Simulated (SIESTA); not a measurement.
TiSe2 under changes of volume

One of the cells (21.671 Å³/atom); the others are scaled copies at fixed shape and fractional positions:

```
CELL_PARAMETERS angstrom
3.53600 0.00000 0.00000
-1.76800 3.06227 0.00000
0.00000 0.00000 6.00400
ATOMIC_POSITIONS crystal
Se 0.66667 0.33333 0.74480
Se 0.33333 0.66667 0.25520
Ti 0.00000 0.00000 0.00000
```

| Property | Result |
| --- | --- |
| Program | SIESTA 5.4.2 |
| Functional | LDA |
| Potentials or basis | PseudoDojo 0.4 standard (LDA files) |
| Basis | DZP (energy shift 0.003 Ry; two zetas on semicore shells) |
| Grid cutoff | 800 Ry |
| Energy shift | 0.003 Ry |
| k mesh | 9 × 9 × 5 |
| Occupations | fermi-dirac, width 0.05 eV |
| Spin | no spin polarisation |

```csv
volume (Å³/atom),energy over the lowest point (meV/atom),pressure (GPa),largest force (eV/Å)
20.371,6.32,3.3,0.628
20.804,0.33,1.1,0.381
21.237,0.00,-0.8,0.156
21.671,4.78,-2.6,0.055
22.104,14.16,-4.2,0.250
22.538,?,?,?
22.971,44.83,-6.9,0.605
```

Task: What does the run at 22.538 Å³/atom give?

Result: Energy over the lowest point 27.63 meV/atom; pressure -5.7 GPa; largest force 0.433 eV/Å.

Worked out: A Birch-Murnaghan fit of order 3 (a polynomial in V^(-2/3)) to the other rows has its minimum at 21.05 Å³/atom with B0 = V·E''(V) = 96 GPa and B' = 4.2 at fixed shape and positions, which overstates the stiffness. It gives 27.66 meV/atom at 22.538 Å³/atom, against the run's 27.63, and -dE/dV = -5.7 GPa, against -5.7.

Energies are extrapolated to zero smearing.

Caveats: the basis of atomic orbitals isn't converged, which shifts pressures, moduli and gaps.

Cost: 7 timed runs behind this (LDA single point; inputs of 3 atoms) took 55 to 65 s of wall time each (median 57 s), on one thread of Intel Xeon 6975P-C (Granite Rapids). Launch command of the longest: `siesta < TiSe2.fdf > TiSe2.out 2>&1`. The hosts were shared with other jobs.
